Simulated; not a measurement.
**P3N5: Coordination and 14N quadrupole coupling**

Cell: a Materials Project structure (computed, not necessarily an observed phase).

```cif
data_P3N5
_symmetry_space_group_name_H-M 'C2/c'
_symmetry_Int_Tables_number 15
_cell_length_a 8.1121
_cell_length_b 5.8504
_cell_length_c 9.1636
_cell_angle_alpha 90.000
_cell_angle_beta 115.758
_cell_angle_gamma 90.000
loop_
_atom_site_label
_atom_site_type_symbol
_atom_site_symmetry_multiplicity
_atom_site_Wyckoff_symbol
_atom_site_fract_x
_atom_site_fract_y
_atom_site_fract_z
P1 P 4 e 0.5000 0.0174 0.2500
P2 P 8 f 0.6340 0.7039 0.5552
N7 N 8 f 0.3553 0.1445 0.5998
N8 N 8 f 0.6310 0.1393 0.1912
N13 N 4 a 0.0000 0.0000 0.5000
```

One atom of each set is listed; the run and its k-mesh use a cell of 16 atoms with edges of 5.00, 5.00, 9.16 Å.

Level of theory: DFT, r2SCAN, plane waves and PAW, scalar-relativistic, 500 eV cutoff, Γ-centred 6×6×4 k-points, Fermi–Dirac smearing 0.02 eV.

Q(14N) = 20.44 mb.

Question: Order the N environments from the weakest to the strongest quadrupole coupling.
A. N8: 2 P at 1.56 Å, angle 143°
B. N7: 3 P at 1.66–1.71 Å
C. N13: 2 P at 1.54 Å, angle 180°

Answer: A (3.06 MHz, η = 0.18), C (3.58 MHz, η = 0.43), B (3.99 MHz, η = 0.04).

At N8 V_zz runs parallel to the line that joins its two neighbours (within 3°). At N13 V_zz points along the line of its two bonds (within 2°). At N7 V_zz stands upright on the plane through its three neighbours (within 4°). Like point charges on the first shell alone (each adding as 1/d³) would give another order (N7 < N8 < N13): the covalent part of each bond and the atoms beyond the first shell count as well.

Run time: the run behind this (16 atoms in its input) needed 2 min of wall time on one thread of Arm Neoverse V1. The command was `dft run input.yaml --threads 1 --pin off --max-ram 2560MiB --backend cpu --events-out ev --progress --plain --runs-dir out`. The host was shared, and the program was a development build.
